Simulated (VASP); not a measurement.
The system is VRu.

```
Ru V
1.0
     2.99000    0.00000    0.00000
     0.00000    2.99000    0.00000
     0.00000    0.00000    2.99000
Ru V
1 1
Direct
  0.00000 0.00000 0.00000
  0.50000 0.50000 0.50000
```

| Quantity | Value |
| --- | --- |
| Program | VASP 6.6.1 |
| Task | relaxation of cell and atoms |
| Functional | PBE |
| Potentials or basis | VASP PAW PBE potentials, release 64 (Ru_pv, V_sv) |
| Cutoff | 600 eV |
| k mesh | 7 × 7 × 7 |
| Occupations | fermi-dirac, width 0.05 eV |
| Spin | collinear spin, ferromagnetic start |
| Starting moments | [1.0, 2.0] μB |

At the start: pressure 3.8 GPa; volume 13.37 Å³/atom.

How do energy, volume and symmetry change on relaxing?

Over 3 steps the energy falls by 2.3 meV/atom and the volume is 13.57 Å³/atom (+1.5 %); space group Pm-3m (No. 221, to 0.05 Å); moment 0.00 μB per cell.

The path:
| step | energy change (eV) | largest force (eV/Å) | pressure (GPa) | volume (Å³) |
| --- | --- | --- | --- | --- |
| 1 | 0.0000 | 0.0000 | 3.82 | 26.73 |
| 2 | 0.0153 | 0.0000 | -7.29 | 27.98 |
| 3 | -0.0047 | 0.0000 | -0.04 | 27.13 |

Final structure:
```xyz
2
Lattice="3.0049 0.0000 0.0000 0.0000 3.0049 0.0000 0.0000 0.0000 3.0049" Properties=species:S:1:pos:R:3 pbc="T T T"
Ru    0.0000    0.0000    0.0000
V     1.5024    1.5024    1.5024
```

Run time: the PBE cell relaxation behind this (2 atoms in its input) took 76 s of wall time on one MPI rank of AMD EPYC 7R43 (Zen 3). The command was `mpirun -np 1 vasp_std > vasp.out`. The host was shared, so the time is rough.
